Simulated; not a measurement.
Input and command of a calculation (plane waves; scalar-relativistic PAW potentials unless the input names others):

```yaml
crystal:
  lattice:
    - [5.40870897, 0.0, 0.0]
    - [0.0, 7.64906957, -0.00039774]
    - [0.0, 3.82433931, 3.77086626]
  atoms:
    - { symbol: Ga, position: [0.0, 0.0, 0.0] }
    - { symbol: Co, position: [0.5, 0.5, 0.0] }
basis:
  ecutwfc: 420
kpoints:
  mp_grid: { grid: [12, 9, 17] }
hamiltonian:
  xc: pbesol
scf:
  occupations: { method: gaussian, width: 0.1 }
  max_iter: 100
output:
  forces: true
  eigenvalues: true
  stress: true
```

```bash
dft run input.yaml --threads 4 --pin off --max-ram 10240MiB --backend cpu --events-out ev --progress --plain --runs-dir out
```

Abridged log:
```
Pseudopotentials: kind: paw
Pseudopotential: Ga, paw, valence charge 13, recommended cutoff 420 eV (normal)
Pseudopotential: Co, paw, valence charge 17, recommended cutoff 420 eV (normal)
Functional definition: PBEsol
Crystal: 2 atoms, lattice volume = 156.015 Å³
Basis set: ecut = 420 eV, 3015 PW (Γ), exchange–correlation on 80×108×72 points (8 copies of the dense FFT grid, shifted against one another)
Bands: 19, of which v1, the nominal top of the filled ones, is band 15 counted from 1 (14 counted from 0)
Symmetry: 4 space group operations
Space group: P2/m (ITA 10), of the structure as read, at distance tolerance 5.4e-5 Å
k-points: 539 of 1836
Initial density: superposition of atomic densities (neutral atoms: chi_scale 0, normalization atom), corrected by the library's trained network
Initial wavefunctions: pseudopotential atomic-orbital guess
Functional: x = pbesol(κ = 0.804, μ = 0.12345679), c = pbesol(β = 0.046)
SCF iter   1: F=—  HF=-8827.723676 eV  |F-HF|=—  |Δ(HF+E_count)|=         —  Δρ=8.35e-3  dr2=3.31e-1  ethr=1.77e-3  ⟨swp⟩=5.3  Hψ=45499  notcnv=0
SCF iter   2: F=—  HF=-8827.674867 eV  |F-HF|=—  |Δ(HF+E_count)|=   4.88e-2  Δρ=1.50e-2  dr2=1.43e-1  ethr=1.10e-3  ⟨swp⟩=3.0  Hψ=21506  notcnv=0
SCF iter   3: F=—  HF=-8827.730431 eV  |F-HF|=—  |Δ(HF+E_count)|=   5.56e-2  Δρ=4.10e-2  dr2=6.55e-1  ethr=4.77e-4  ⟨swp⟩=3.0  Hψ=23147  notcnv=0  recentre
SCF iter   4: F=—  HF=-8827.659596 eV  |F-HF|=—  |Δ(HF+E_count)|=   7.08e-2  Δρ=9.94e-3  dr2=6.33e-2  ethr=4.77e-4  ⟨swp⟩=1.4  Hψ=10463  notcnv=0
SCF iter   5: F=—  HF=-8827.658046 eV  |F-HF|=—  |Δ(HF+E_count)|=   1.55e-3  Δρ=6.60e-3  dr2=2.48e-2  ethr=2.11e-4  ⟨swp⟩=1.0  Hψ=10241  notcnv=0
SCF iter   6: F=—  HF=-8827.657610 eV  |F-HF|=—  |Δ(HF+E_count)|=   4.35e-4  Δρ=4.60e-3  dr2=1.49e-2  ethr=8.26e-5  ⟨swp⟩=1.0  Hψ=10441  notcnv=0
SCF iter   7: F=—  HF=-8827.657963 eV  |F-HF|=—  |Δ(HF+E_count)|=   3.53e-4  Δρ=5.39e-3  dr2=1.59e-2  ethr=4.97e-5  ⟨swp⟩=1.0  Hψ=10241  notcnv=0
SCF iter   8: F=—  HF=-8827.657520 eV  |F-HF|=—  |Δ(HF+E_count)|=   4.43e-4  Δρ=5.62e-3  dr2=1.35e-2  ethr=4.97e-5  ⟨swp⟩=1.0  Hψ=10393  notcnv=0
   ...
SCF iter  10: F=—  HF=-8827.656757 eV  |F-HF|=—  |Δ(HF+E_count)|=   4.09e-4  Δρ=1.07e-3  dr2=4.33e-4  ethr=1.17e-5  ⟨swp⟩=1.0  Hψ=12209  notcnv=0
SCF iter  11: F=—  HF=-8827.656986 eV  |F-HF|=—  |Δ(HF+E_count)|=   2.29e-4  Δρ=3.94e-4  dr2=5.71e-5  ethr=1.44e-6  ⟨swp⟩=1.0  Hψ=10361  notcnv=0
SCF iter  12: F=—  HF=-8827.657137 eV  |F-HF|=—  |Δ(HF+E_count)|=   1.52e-4  Δρ=8.67e-5  dr2=3.42e-6  ethr=1.90e-7  ⟨swp⟩=2.1  Hψ=12272  notcnv=0
SCF iter  13: F=—  HF=-8827.657144 eV  |F-HF|=—  |Δ(HF+E_count)|=   7.06e-6  Δρ=1.13e-4  dr2=4.89e-6  ethr=1.14e-8  ⟨swp⟩=2.0  Hψ=13239  notcnv=0
SCF iter  14: F=—  HF=-8827.657144 eV  |F-HF|=—  |Δ(HF+E_count)|=   1.04e-7  Δρ=2.86e-5  dr2=3.63e-7  ethr=1.14e-8  ⟨swp⟩=1.0  Hψ=10241  notcnv=0
SCF iter  15: F=—  HF=-8827.657145 eV  |F-HF|=—  |Δ(HF+E_count)|=   3.10e-7  Δρ=6.67e-5  dr2=1.67e-6  ethr=1.21e-9  ⟨swp⟩=1.9  Hψ=10725  notcnv=0  recentre
SCF iter  16: F=—  HF=-8827.657145 eV  |F-HF|=—  |Δ(HF+E_count)|=   5.98e-8  Δρ=1.35e-5  dr2=1.16e-7  ethr=1.21e-9  ⟨swp⟩=1.0  Hψ=10241  notcnv=0
SCF iter  17: F=-8827.657145 eV  HF=-8827.657145 eV  |F-HF|=2.48e-9  |Δ(HF+E_count)|=   3.34e-8  Δρ=2.68e-6  dr2=7.38e-9  ethr=3.33e-10  ⟨swp⟩=4.0  Hψ=30164  notcnv=0
SCF 1 converged in 17 iterations: F = -8827.657145 eV  dr2 = 7.38e-9
SCF converged after 17 iterations
Free energy (F): -8827.657145 eV
Harris-Foulkes:  -8827.657145 eV  (|F-HF|=2.48e-9)
Internal energy: -8827.483234 eV  (E = F + TS)
E sigma→0 (E₀):  -8827.570189 eV
Entropy (-TS):   -0.173911 eV (-86.955 meV/atom)
Fermi energy:    -0.487515 eV
--- Forces (eV/Å), atoms counted from 1 ---
  atom   1  Ga     0.00000000     0.00000000     0.00000000
  atom   2  Co     0.00000000     0.00000000     0.00000000
--- Stress (GPa, compression-positive) ---
       -2.592001       0.000000       0.000000
        0.000000      -2.541104       0.000050
        0.000000       0.000050      -2.621185
  P = ⅓ Tr σ = -2.5848 GPa (-25.848 kbar)
```

Task: The run was meant for a cell not far from equilibrium. Find the fault.

Result: The fault is a lattice typed in bohr (lattice vectors times 1.890). Setting it back cures it. The run converged all the same, with an energy at zero smearing 4.6 eV/atom above the reference's, pressure -2.58 GPa, largest force 0.000 eV/Å, no gap on the mesh, so convergence alone doesn't show that an input is right. A reference run of the cell with lattice vectors 2.8622 0.0000 0.0000; 0.0000 4.0477 -0.0002; 0.0000 2.0238 1.9955 Å and the atoms in their places converged with pressure -1.81 GPa, largest force 0.000 eV/Å, no gap on the mesh.

The run took 22 s on 4 threads of Arm Neoverse V2, on a shared host, peak memory 1.4 GiB.